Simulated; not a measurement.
Starting structure, ZrCl3 put at a top Ti site (TiC, Fm-3m (No. 225), (1 1 1) face):

```xyz
28
Lattice="6.1277 0.0000 0.0000 -3.0638 5.3067 0.0000 0.0000 0.0000 26.0578" Properties=species:S:1:pos:R:3 pbc="T T T"
C     0.0000    1.7689    8.5000
C    -1.5319    4.4223    8.5000
C     3.0638    1.7689    8.5000
C     1.5319    4.4223    8.5000
Ti    1.5319    0.8845    9.7508
Ti    0.0000    3.5378    9.7508
Ti    4.5958    0.8845    9.7508
Ti    3.0638    3.5378    9.7508
C     1.5319    2.6534   11.0016
C     3.0638    0.0000   11.0016
C    -1.5319    2.6534   11.0016
C     0.0000    0.0000   11.0016
Ti    3.0638    1.7689   12.2169
Ti    1.5319    4.4223   12.2169
Ti    0.0000    1.7689   12.2169
Ti   -1.5319    4.4223   12.2169
C     3.0638    3.5378   13.5817
C     4.5958    0.8845   13.5817
C     0.0000    3.5378   13.5817
C     1.5319    0.8845   13.5817
Ti   -1.5319    2.6534   14.6125
Ti    0.0000    0.0000   14.6125
Ti    1.5319    2.6534   14.6125
Ti    3.0638    0.0000   14.6125
Zr    3.0638    0.0000   17.9725
Cl    4.5777   -1.6077   18.7762
Cl    3.6993    2.1149   18.7762
Cl    0.9146   -0.5072   18.7762
```

All numbers below come from DFT PBE, scalar-relativistic, plane waves, PAW. Settings: cutoff 420 eV, Γ-centred mesh 6×6×1 on the computed 28-atom cell, Gaussian smearing of 0.10 eV; no spin polarisation. A dipole correction removes the field between periodic images along c.

Atoms 1, 2, 3, 4, 5, 6, 7, 8, 9, 10, 11, 12 (counted from 1) are held. The cell is fixed. Force threshold 0.03 eV/Å.

```tsv
step	E − E_final (eV)	largest force (eV/Å)
1	2.310	2.534
2	1.372	0.602
3	1.080	0.369
4	0.922	0.230
5	0.827	0.172
6	0.739	0.153
7	0.631	0.193
8	0.482	0.260
9	0.285	0.303
10	0.087	0.246
11	0.025	0.351
12	0.154	0.610
13	0.001	0.066
14	0.000	0.042
15	0.000	0.005
```

Q: What is the final structure?

A:
```xyz
28
Lattice="6.1277 0.0000 0.0000 -3.0638 5.3067 0.0000 0.0000 0.0000 26.0578" Properties=species:S:1:pos:R:3 pbc="T T T"
C     0.0000    1.7689    8.5000
C    -1.5319    4.4223    8.5000
C     3.0638    1.7689    8.5000
C     1.5319    4.4223    8.5000
Ti    1.5319    0.8845    9.7508
Ti    0.0000    3.5378    9.7508
Ti    4.5958    0.8845    9.7508
Ti    3.0638    3.5378    9.7508
C     1.5319    2.6534   11.0016
C     3.0638    0.0000   11.0016
C    -1.5319    2.6534   11.0016
C     0.0000    0.0000   11.0016
Ti    3.0572    1.7871   12.2113
Ti    1.5510    4.4189   12.2113
Ti    0.0000    1.7689   12.2379
Ti   -1.5444    4.4074   12.2113
C     3.0638    3.5378   13.6931
C     4.6373    0.9012   13.5392
C    -0.0063    3.4934   13.5392
C     1.4966    0.9121   13.5392
Ti   -1.5277    2.5926   14.7166
Ti    0.0505    0.0340   14.7166
Ti    1.4772    2.6801   14.7166
Ti    3.0638    0.0000   14.4189
Zr    3.0638    0.0000   16.9986
Cl    4.2852   -2.1308   17.2332
Cl    4.2984    2.1231   17.2332
Cl    0.6079    0.0076   17.2332
```

The end is the local minimum or symmetric point that this start leads to. The slab is only 6.3 Å thick, so the energy isn't converged with thickness.

Spin polarisation was left out, and a magnetic state may lie lower.

Cost: 1 run of about 34 core-minutes, on Arm Neoverse V2 (shared hosts).